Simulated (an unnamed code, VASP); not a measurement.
# HgS: VASP and the unnamed code over several settings

```
Hg S
1.0
     0.00000    2.79076    2.79076
     2.79076    0.00000    2.79076
     2.79076    2.79076    0.00000
Hg S
1 1
Direct
  0.00000 0.00000 0.00000
  0.50000 0.50000 0.50000
```

Measurements of this composition are mostly on another form, of space group No. 152.

Single points on this cell with VASP 6.6.1 and the unnamed code. Each row is one pair of runs. Alike in all rows: spin: off; k mesh: 8 × 8 × 8; smearing: fermi-dirac, width 0.05 eV; VASP's potentials, cutoff: VASP PAW PBE potentials, release 64 (Hg, S), 520 eV.

| level | unnamed code's potentials, cutoff | gap on the k mesh at the Fermi level (eV), VASP | gap on the k mesh at the Fermi level (eV), the unnamed code | pressure (GPa), VASP | pressure (GPa), the unnamed code |
| --- | --- | --- | --- | --- | --- |
| PBE | JTH PAW, 870 eV | none | none | -0.3 | -0.5 |
| PBE | unnamed-code PAW, 420 eV | none | none | -0.3 | -0.6 |
| PBE | PseudoDojo standard (PBE files), 898 eV | none | none | -0.3 | -0.7 |
| PBEsol | unnamed-code PAW, 420 eV | none | none | -4.5 | -4.9 |

Pressure (GPa): the two programs differ by at most 0.42.

A gap of «none» marks a metal or a gap that the smearing closes.

Caveats: the PAW data sets were made with another functional, which shifts forces and pressure a little (VASP); the PAW data sets come from PBE, with cores solved anew for the run's functional, which leaves a small shift of forces and pressure (unnamed code).

Wall times: PBE single point in the unnamed code (3 runs), 0.83 to 2.1 s each on 1 to 2 threads; PBEsol single point in the unnamed code, 2.1 s on one thread. They ran on various Arm Neoverse and Intel Xeon processors. Each time covers all that its run computed. The hosts were shared with other jobs. The unnamed code was a development build.
